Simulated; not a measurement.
# Field gradients at the nuclei of BaMg₂Sb₂

```xyz
5
Lattice="4.7700 0.0000 0.0000 -2.3850 4.1309 0.0000 0.0000 0.0000 8.1000" Properties=species:S:1:pos:R:3 pbc="T T T"
Ba    0.0000    0.0000    0.0000
Mg    0.0000    2.7540    5.0601
Mg    2.3850    1.3770    3.0399
Sb    0.0000    2.7540    2.1708
Sb    2.3850    1.3770    5.9292
```

Atoms are numbered in the order listed.

The cell is COD entry 7221202, as deposited and not checked against the literature; nothing was relaxed.

All numbers are computed: DFT, PBE, all-electron PAW with datasets made for the crystal, scalar-relativistic; DFT, PBE, PAW with the program's default frozen-core files, scalar-relativistic.

For the crystal-made all-electron datasets (AE datasets): a Γ-centred 8×8×4 k mesh, Fermi–Dirac smearing of 0.05 eV, cutoff 240 eV (chosen by the program for this cell), no spin polarisation. PAW takes a cutoff of 420 eV at this cell. The runs share mesh, smearing and spin set-up.

Spin–orbit coupling is left out, which moves gradients at and beside heavy atoms by some per cent and at worst by a factor of two.

Vzz is the principal value of largest size of the traceless field-gradient tensor, in 10²¹ V/m², and η = (Vxx − Vyy)/Vzz with |Vzz| ≥ |Vyy| ≥ |Vxx|.

Question: Give the field gradient at each independent site.

Answer: 
```csv
site,site symmetry,"Vzz (η), AE datasets","Vzz (η), PAW"
Ba1,-3m.,-1.62 (η = 0.00),-1.62 (η = 0.00)
Mg2,3m.,-0.03 (η = 0.00),-0.03 (η = 0.00)
Sb4,3m.,-1.29 (η = 0.00),-1.29 (η = 0.00)
```

Question: Taking Q(Sb-121) = -0.543 b, what quadrupole coupling constant follows at Sb4 from AE datasets?

Answer: Cq = eQVzz/h = 24.180 MHz × -0.543 × (-1.29) = 16.9 MHz.

Time and hardware: of two timed runs behind this (inputs of 5 atoms), the shorter needed 27 s of wall time and the longer 30 s, on 2 threads (processor not recorded). The program was a development build.
